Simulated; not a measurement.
**Li2Se with Ag replacing Li — gradients around a point defect**

Defect: Ag replacing Li, neutral cell, 24 atoms; a supercell of Li2Se (antifluorite type, Fm-3m) built from a computed structure from the Materials Project (it need not be an observed phase), with the ions relaxed around the defect (PBE).

Space group F-43m (No. 216); a = 11.9042 Å.

| site | Wyckoff | site symmetry | x | y | z |
| --- | --- | --- | --- | --- | --- |
| Ag | 4d | -43m | 0.7500 | 0.7500 | 0.7500 |
| Li2 | 24f | 2.mm | 0.0000 | 0.7513 | 0.0000 |
| Li8 | 4c | -43m | 0.2500 | 0.2500 | 0.2500 |
| Li9 | 4a | -43m | 0.5000 | 0.0000 | 0.5000 |
| Li10 | 24g | 2.mm | 0.7500 | 0.9982 | 0.7500 |
| Li16 | 4b | -43m | 0.0000 | 0.5000 | 0.0000 |
| Se17 | 16e | .3m | 0.3750 | 0.1250 | 0.3750 |
| Se20 | 16e | .3m | 0.8793 | 0.8793 | 0.6207 |

One atom of each set is listed; the run and its k-mesh use a cell of 24 atoms with edges of 8.42, 8.42, 8.42 Å.

Level of theory: DFT, PBE, plane waves and PAW, scalar-relativistic, 420 eV cutoff, Γ-centred 3×3×3 k-points, Fermi–Dirac smearing 0.01 eV.

Conventions: |V_zz| ≥ |V_yy| ≥ |V_xx|, η = (V_xx − V_yy)/V_zz, C_Q = eQV_zz/h.

Moments used: Q(7Li) = -40.10 mb. A dash for C_Q marks nuclei without such a moment.

(1) What gradients do the nuclei at and around the defect feel?

Answers

(1) The run is not spin-polarised.

```tsv
site	atoms alike	distance (Å)	V_zz (10²¹ V/m²)	η	C_Q (MHz)
Ag	1	0.00	0.00	–	–
Se20	4	2.67	7.90	0.00	–
Li10	6	2.95	-0.007	0.35	0.006
Li2	6	4.21	0.010	0.65	-0.010
Se17	4	4.94	-0.23	0.00	–
Li9	1	5.15	0.00	–	0
Li16	1	5.15	0.00	–	0
Li8	1	5.95	0.00	–	0
```

In the pure host every site is cubic and has no gradient, so all of these come from the defect and its images; values under about 0.05 can also be noise of the relaxation.

The impurity has 4 Se at 2.67 Å.

The defect repeats with the cell of 24 atoms, so it feels its images. Li2, Se17, Li9, Li16 and Li8 lie about as near to a second image as to the first, so V_zz and η there (zeros too) aren't those beside a lone defect. The relaxation keeps the site symmetry -43m of the start, so the impurity can't leave its site; a start off the site could end lower. Without spin–orbit coupling (the program notes it for Ag) the gradients can shift by some per cent, and by up to a factor of two, as the program warns.

The relaxation (4 steps) took 60 s of wall time (60 s of CPU time) and 0.8 GiB at its peak, on 1 thread of Arm Neoverse V2 (aarch64; 8 cores open to the job, memory cap 2.5 GiB, no GPU), a shared host with a load of 0.5 a core.
